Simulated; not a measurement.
## The cost of changing the moment of K2CuF4 (I4/mmm)

Level of theory: PBEsol+U, U_eff = 6.0 eV (Dudarev form) on Cu d, fully localised double counting, collinear spin, scalar-relativistic, 420 eV, PAW set soft_2 (made for PBE), 6×6×6 mesh, Gaussian smearing of 0.05 eV; plane-wave PAW code unnamed.

```
K Cu F
1.0
    -2.07350    2.07350    6.36500
     2.07350   -2.07350    6.36500
     2.07350    2.07350   -6.36500
K Cu F
2 1 4
Cartesian
  0.0000 0.0000 4.5433
  0.0000 0.0000 8.1867
  0.0000 0.0000 0.0000
  2.0735 0.0000 0.0000
  0.0000 2.0735 0.0000
  0.0000 0.0000 1.9388
  0.0000 0.0000 10.7912
```

The structure is that of a cell as deposited in COD, unrelaxed.

Cell and atoms stay fixed. The reference is a free state that was started with parallel moments (start: symmetry kept, no search) and keeps them. It has a gap of 1.35 eV and a whole-number cell moment of 1 μB, as a collinear insulator must have; cell moment 1.00 μB, site moments in spheres Cu 0.79; F 0.06 μB, shell filling Cu 5↑ 4↓, 9.19 e. A natural orbital (eigenvector of a shell's occupation matrix) is counted as filled above 0.75 (0.9 in a metal) and as partly filled from 0.35 up to that; ↑ and ↓ are the spin channels. The formal moment from which the starts were built is 1 μB a cell. The total moment M = N↑ − N↓ was then locked, each spin with its own Fermi level. Locks at 70 % of the formal moment or more started from the reference's natural orbitals, filled by rank with the formal electron count; the others from atoms with scaled moments, and the lock at zero from atoms without moments.

| M (μB/cell) | ΔE (meV/atom) | ΔE (eV/cell) | site moments (μB) | shell filling | E_F↑ − E_F↓ (eV) | flags |
| --- | --- | --- | --- | --- | --- | --- |
| 0.00 | 111.5 | 0.78 | under 0.05 | Cu 4↑(+1 partly) 4↓(+1 partly), 9.43 e | 0.00 | – |
| 0.25 | 87.9 | 0.62 | Cu 0.22 | Cu 4↑(+1 partly) 4↓(+1 partly), 9.37 e | -1.08 | – |
| 0.90 | 12.9 | 0.09 | Cu 0.72; F 0.06 | Cu 5↑ 4↓, 9.22 e | -1.93 | – |
| 1.00 | 0.0 | 0.00 | Cu 0.79; F 0.06 | Cu 5↑ 4↓, 9.19 e | – | – |

ΔE counts from the reference.

Turning one electron's spin changes M by 2 μB. From the reference, going to 0.90 μB turns 0.05 electrons from spin up to down and costs 0.09 eV, or 1.81 eV per electron turned. In a gapped state the first turned electron must leave a filled band of one spin for an empty band of the other, so E(M) has a kink at the free moment. Where both spins are metallic, the slope dE/dM is half the difference of the two Fermi levels, -0.97 eV/μB at M = 0.90 μB. A straight line of that slope from the reference gives 0.97 × 0.10 = 0.097 eV, against 0.091 eV found, near that line and not at half of it as for a parabola: the mark of a kink.

At M = 0.00, 0.25 μB the count of filled and partly filled orbitals of each spin differs from the reference's, which may be the change of moment itself or a change of state.

For M = 0.00 μB: With J = 0 the Hubbard energy is (U/2) Σ λ(1 − λ), a penalty on fractional natural occupations. The sums Σ λ(1 − λ) over the cell's shells are 0.21 for the reference and 0.46 for the locked state, which at U/2 = 3.00 eV give 0.62 and 1.37 eV per cell. Of the difference of 0.78 eV per cell, the Hubbard term gives 0.75 eV and all other terms 0.03 eV, so most of it is the Hubbard term. The other terms are taken on each state's own density, so they aren't the result of a run without U.

Holding the site moments themselves (in spheres) instead: Cu3 0.82 μB lies at 0.8 meV/atom.

In the reference the fixed cell carries a pressure of -1.2 GPa (the cell is larger than this level of theory would relax to) and forces up to 0.22 eV/Å; relaxing would change energies and could change the order of close states.

With one Cu ion in the cell, Cu moments can't oppose each other.

The points needn't share one orbital state, so they needn't lie on one smooth curve, and a lower state can't be excluded at any of them. For metallic states the mesh is coarse, so energy differences carry some meV/atom. The value of U was drawn from a range and not derived for this compound; another value can change gaps, moments and the order of states. A gap on the mesh alone may shrink between mesh points.

Timing: 11 timed runs behind this (inputs of 7 atoms) took 5.4 to 38 s of wall time each (median 16 s), on 4 threads of Arm Neoverse V1. Launch command: `dft run input.yaml --threads 4 --pin off --max-ram 6144MiB --backend cpu --events-out ev --progress --plain --runs-dir out`. The hosts were shared, so the times are rough. The program was a development build.
